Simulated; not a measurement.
**NMR crystallography of TiO2 with Cl replacing O: given against relaxed positions**

Start: a supercell of TiO2 (rutile type, P4_2/mnm) built from an entry of the Crystallography Open Database (COD), with all atoms left at the host's positions.

Space group Pmm2 (No. 25); a = 6.4944, b = 8.8722, c = 6.4944 Å.

| site | Wyckoff | site symmetry | x | y | z |
| --- | --- | --- | --- | --- | --- |
| Ti1 | 1a | mm2 | 0.0000 | 0.0000 | 0.0000 |
| Ti2 | 2g | m.. | 0.0000 | 0.3333 | 0.0000 |
| Ti4 | 1c | mm2 | 0.5000 | 0.0000 | 0.5000 |
| Ti5 | 2h | m.. | 0.5000 | 0.3333 | 0.5000 |
| Ti7 | 2g | m.. | 0.0000 | 0.1667 | 0.5000 |
| Ti8 | 1b | mm2 | 0.0000 | 0.5000 | 0.5000 |
| Ti10 | 2h | m.. | 0.5000 | 0.1667 | 0.0000 |
| Ti11 | 1d | mm2 | 0.5000 | 0.5000 | 0.0000 |
| Cl | 1a | mm2 | 0.0000 | 0.0000 | 0.3050 |
| O14 | 2g | m.. | 0.0000 | 0.3333 | 0.3050 |
| O16 | 1c | mm2 | 0.5000 | 0.0000 | 0.8050 |
| O17 | 2h | m.. | 0.5000 | 0.3333 | 0.8050 |
| O19 | 4i | 1 | 0.3050 | 0.1667 | 0.5000 |
| O20 | 2f | .m. | 0.3050 | 0.5000 | 0.5000 |
| O22 | 4i | 1 | 0.8050 | 0.1667 | 0.0000 |
| O23 | 2f | .m. | 0.8050 | 0.5000 | 0.0000 |
| O25 | 1a | mm2 | 0.0000 | 0.0000 | 0.6950 |
| O26 | 2g | m.. | 0.0000 | 0.3333 | 0.6950 |
| O28 | 1c | mm2 | 0.5000 | 0.0000 | 0.1950 |
| O29 | 2h | m.. | 0.5000 | 0.3333 | 0.1950 |

One atom of each set is listed; the run and its k-mesh use a cell of 36 atoms with edges of 6.49, 6.49, 8.87 Å.

Level of theory: DFT, PBE, plane waves and PAW, scalar-relativistic, collinear spin, 420 eV cutoff, Γ-centred 3×3×2 k-points, Fermi–Dirac smearing 0.01 eV. Start moments as typed (μB): 1 on each Cl, none on the rest.

The largest force at the start is 10 eV/Å. Relaxing the ions at fixed cell moves them by 0.348 Å at most (atom 1, Ti) and 0.123 Å rms.

```csv
site,moved (Å),first shell before,first shell after,V_zz before (10²¹ V/m²),η before
Ti1,0.348,"5 O at 1.95–1.98 Å, 1 Cl at 1.98 Å","5 O at 1.79–1.97 Å, 1 Cl at 2.22 Å",-0.87,0.78
Ti2,0.059,6 O at 1.95–1.98 Å,6 O at 1.93–1.97 Å,-1.80,0.18
Ti4,0.024,6 O at 1.95–1.98 Å,6 O at 1.95–1.98 Å,-2.23,0.36
Ti7,0.296,"5 O at 1.95–1.98 Å, 1 Cl at 1.95 Å","5 O at 1.82–1.98 Å, 1 Cl at 2.32 Å",3.49,0.91
Ti8,0.085,6 O at 1.95–1.98 Å,6 O at 1.93–1.97 Å,-2.23,0.51
Ti10,0.008,6 O at 1.95–1.98 Å,6 O at 1.92–1.98 Å,-2.25,0.23
Ti11,0.027,6 O at 1.95–1.98 Å,6 O at 1.93–1.98 Å,-2.10,0.17
Cl,0.113,3 Ti at 1.95–1.98 Å,3 Ti at 2.22–2.32 Å,-0.41,0.08
O14,0.062,3 Ti at 1.95–1.98 Å,3 Ti at 1.89–1.93 Å,-2.35,0.70
O19,0.077,3 Ti at 1.95–1.98 Å,3 Ti at 1.95–1.98 Å,2.31,0.94
O20,0.045,3 Ti at 1.95–1.98 Å,3 Ti at 1.95–1.97 Å,2.29,0.99
O22,0.129,3 Ti at 1.95–1.98 Å,3 Ti at 1.96–1.98 Å,2.14,0.84
O23,0.097,3 Ti at 1.95–1.98 Å,3 Ti at 1.95–1.97 Å,2.36,0.95
O25,0.156,3 Ti at 1.95–1.98 Å,3 Ti at 1.79–1.93 Å,3.59,0.43
O26,0.175,3 Ti at 1.95–1.98 Å,3 Ti at 1.82–1.97 Å,2.22,0.83
O28,0.022,3 Ti at 1.95–1.98 Å,3 Ti at 1.97–1.98 Å,2.22,0.83
```

**Question.** How do the gradients change?

**Answer.** 

| site | V_zz after | η after | change of V_zz |
| --- | --- | --- | --- |
| Ti1 | -3.14 | 0.84 | -2.27 |
| Ti2 | -1.90 | 0.06 | -0.10 |
| Ti4 | 1.32 | 0.55 | – |
| Ti7 | -3.91 | 0.05 | – |
| Ti8 | 2.39 | 0.40 | – |
| Ti10 | -2.36 | 0.20 | -0.11 |
| Ti11 | -1.43 | 0.09 | +0.67 |
| Cl | -7.43 | 0.28 | – |
| O14 | -2.30 | 0.88 | +0.05 |
| O19 | -2.73 | 0.95 | – |
| O20 | -2.38 | 0.86 | – |
| O22 | -2.55 | 0.89 | – |
| O23 | -2.46 | 0.91 | – |
| O25 | -2.04 | 0.44 | – |
| O26 | 2.77 | 0.23 | +0.55 |
| O28 | 1.75 | 0.97 | -0.47 |

The largest change of V_zz along a kept axis is on Ti1, from -0.87 to -3.14. The whole tensor moves most on Cl, by 7.61 along its most changed direction. Small gradients that grow severalfold: Cl (-0.41 to -7.43). In per cent, |V_zz| changes by -32 to +5 on Ti, -21 to +25 on O (all sites that start above 2, bar those whose gradient vanishes or changes sign or whose main axis turns by over 40°). Where |V_zz| stays above 0.1 and the axes keep their order, η moves most on O26, from 0.83 to 0.23. On Ti2 V_xx and V_yy change places (or their axes turn by over 50°), so the two values of η hide a larger change. On O25, Ti7, O23, O19, O20, Ti4, Ti8, O22 and 2 more sites (not all in the table) the largest principal value lies along another axis in the second run, so the two V_zz can't be compared directly. The table leaves out 4 of the 20 sites, with |V_zz| up to 2.67; their tensors move by 0.67 at most along any direction. The statements above cover all sites. The electronic state changes along with the positions (absolute moment from 0.8 to 0.4 μB), so the changes aren't those of geometry alone. The host's own positions weren't relaxed first, so part of the change far from the defect can be the host's relaxation.

The defect repeats with the cell of 36 atoms, so it feels its images: sites between two images don't show the values beside a lone defect, and zeros or small values of η there can come from the images' arrangement. O and Ti carry a gradient in the pure host already, so the values there aren't the defect's effect alone. The defect cell has no gap above 0.1 eV on its mesh, so the values can hang on the smearing and the k-mesh. The run lost most of its start moments on Cl; a state with other moments may lie lower.
Before: The cell keeps the host's lattice, and with the defect in it the PBE pressure is 15 GPa. The neighbours have not yet relaxed around the defect (largest force 10 eV/Å), so the values at and beside it are those of a strained start, not of the defect in a real crystal.
After: The relaxation keeps the site symmetry mm2 of the start, so the impurity can move only along its axis; a distortion that would localise the partly filled state isn't explored. The cell keeps the host's lattice, and with the defect in it the PBE pressure is 12 GPa.

Of two timed runs behind this (inputs of 36 atoms), the shorter needed 52 s of wall time and the longer 5.4 min, on 4 threads of Intel Xeon Platinum 8488C (Sapphire Rapids). Launch command: `dft run input.yaml --threads 4 --pin off --max-ram 8192MiB --backend cpu --events-out ev --progress --plain --runs-dir out`. The machines were shared, and the program was a development build.
